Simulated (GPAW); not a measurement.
The system is MnI2.

```
I Mn
1.0
     4.16000    0.00000    0.00000
    -2.08000    3.60267    0.00000
     0.00000    0.00000    6.82000
I Mn
2 1
Direct
  0.66667 0.33333 0.75000
  0.33333 0.66667 0.25000
  0.00000 0.00000 0.00000
```

Base run:

- Program: GPAW 26.7.0
- Functional: PBEsol
- Potentials or basis: PAW data sets generated in the run's folder for this functional
- Cutoff: 600 eV
- Basis: pw
- k mesh: 6 × 6 × 3
- Occupations: fermi-dirac, width 0.05 eV
- Spin: collinear spin, ferromagnetic start
- Starting moments: [0.0, 0.0, 4.0] μB
- Hubbard terms: Mn d U = 8 eV

Its results: band gap on the k mesh 3.02 eV, indirect (least direct gap 3.23 eV); pressure 0.1 GPa; net moment 5.00 μB per cell; site moments I +0.01; Mn +4.63 μB; largest force 0.093 eV/Å.

After a change of settings the same cell gave: band gap on the k mesh 2.37 eV, indirect (least direct gap 2.50 eV); pressure -1.2 GPa; net moment 5.00 μB per cell; site moments I +0.04; Mn +4.46 μB; largest force 0.328 eV/Å. Which change was it?
A. hubbard terms from Mn d U = 8 eV to Mn d U = 1 eV
B. hubbard terms from Mn d U = 8 eV to Mn d U = 3 eV
C. hubbard terms from Mn d U = 8 eV to none

B.

Caveats: spin-orbit coupling is left out, which moves the levels of the heavy elements; the cell's inner coordinates are idealised or old, which leaves forces on the atoms; this functional lacks dispersion, which binds the layers, so the pressure and a relaxed spacing across them are unreliable.

Wall-clock times with 3 atoms in the input: PBEsol band structure, 3.9 min; PBEsol+U band structure (6 runs), 3.9 to 4 min each. They ran on one thread of Arm Neoverse V1. The times give a sense of scale, and aren't a controlled comparison. The hosts were shared, so the times are rough.
